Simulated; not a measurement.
Runs of the program on In2Pt (Damiaoite). The structure is cubic, space group Fm-3m (No. 225). Conventional cell: a = 6.364 Å, b = 6.364 Å, c = 6.364 Å, α = 90.00°, β = 90.00°, γ = 90.00°. Around Pt (site symmetry m-3m) lie 8 In at 2.76 Å. Around In (site symmetry -43m) lie 4 Pt at 2.76 Å.

```csv
task,level,cell,cutoff (eV),basis error allowed,gap on the mesh (eV),pressure (GPa),V0 of scaled cells (Å³/atom),B0 (GPa)
single point,PBE,as given,271,0.001 eV/atom,none,5.6,-,-
equation of state,PBE,as given,-,0.001 eV/atom,-,-,22.63,(b)
equation of state,LDA,as given,-,0.002 eV/atom,-,-,20.98,118
single point,PBE,"atoms moved at random, drawn with an rms of 0.05 Å",306,0.001 eV/atom,none,6.4,-,-
equation of state,PBEsol,as given,-,0.002 eV/atom,-,-,21.57,(a)
```

Alike in all rows: potentials or basis all-electron LAPW, scalar-relativistic; no spin polarisation; k mesh 7 × 7 × 7; smearing fermi-dirac 0.05 eV.

Q: Fill in the values left out.

A: (a) 109; (b) 93.

A k mesh can miss the band edges, and the runs leave out spin-orbit coupling on In, Pt.

A gap of «none» marks a metal or a gap under the smearing width.

Time and hardware: 5 timed runs behind this (inputs of 3 atoms) took 24 s to 4.6 min of wall time each (median 59 s), on 2 threads of AMD EPYC 7R43 (Zen 3) or Arm Neoverse V2. For example: LDA equation of state, 58 s; PBE single point (2 runs), 24 s to 4.6 min each. This isn't a like-for-like benchmark. The hosts were shared, and the program was a development build.
